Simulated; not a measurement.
# LuN: convergence with smearing width

LuN:

```xyz
2
Lattice="0.0000 2.3830 2.3830 2.3830 0.0000 2.3830 2.3830 2.3830 0.0000" Properties=species:S:1:pos:R:3 pbc="T T T"
Lu   -0.0014   -0.0113   -0.0440
N     2.3729    2.3658    2.4205
```

The cell isn't the ideal one: atoms moved at random, drawn with an rms of 0.05 Å.

- Program: an electronic-structure code
- Task: convergence study
- Functional: PBE
- Potentials or basis: PseudoDojo stringent (PBE files)
- Cutoff: 1361 eV
- Density cutoff: 5442 eV
- k mesh: 7 × 7 × 7
- Occupations: gaussian, width 0.3 eV
- Spin: no spin polarisation

These are the settings of the first run; the series varies smearing width, with any setting tied to it.

Hardware: 2 threads of Intel(R) Xeon(R) Platinum 8488C (Sapphire Rapids) (shared host).

| smearing width | energy less the tightest run, at zero smearing (meV/atom) | pressure (GPa) | largest force (eV/Å) | SCF cycles | CPU time (s) | peak memory (GiB) |
| --- | --- | --- | --- | --- | --- | --- |
| 0.3 eV | -0.14 | -0.49 | 0.199 | 8 | 22 | 0.68 |
| 0.2 eV | -0.13 | -0.47 | 0.189 | 8 | 22 | 0.68 |
| 0.15 eV | -0.08 | -0.45 | 0.185 | 8 | 23 | 0.68 |
| 0.1 eV | -0.02 | -0.43 | 0.183 | 8 | 22 | 0.68 |
| 0.05 eV | 0.02 | -0.39 | 0.180 | 8 | 22 | 0.69 |
| 0.025 eV | 0.00 | -0.36 | 0.177 | 8 | 27 | 0.68 |
| 0.01 eV | 0.00 | -0.35 | 0.176 | 8 | 22 | 0.66 |
| 0.005 eV | 0.00 | -0.35 | 0.176 | 8 | 22 | 0.68 |

Against the tightest run, the energy stays within 1 meV/atom from 0.3 eV on; the pressure stays within 0.1 GPa from 0.1 eV on; the largest force stays within 0.005 eV/Å from 0.05 eV on. The tightest run that finished is the yardstick and may itself not be fully converged.
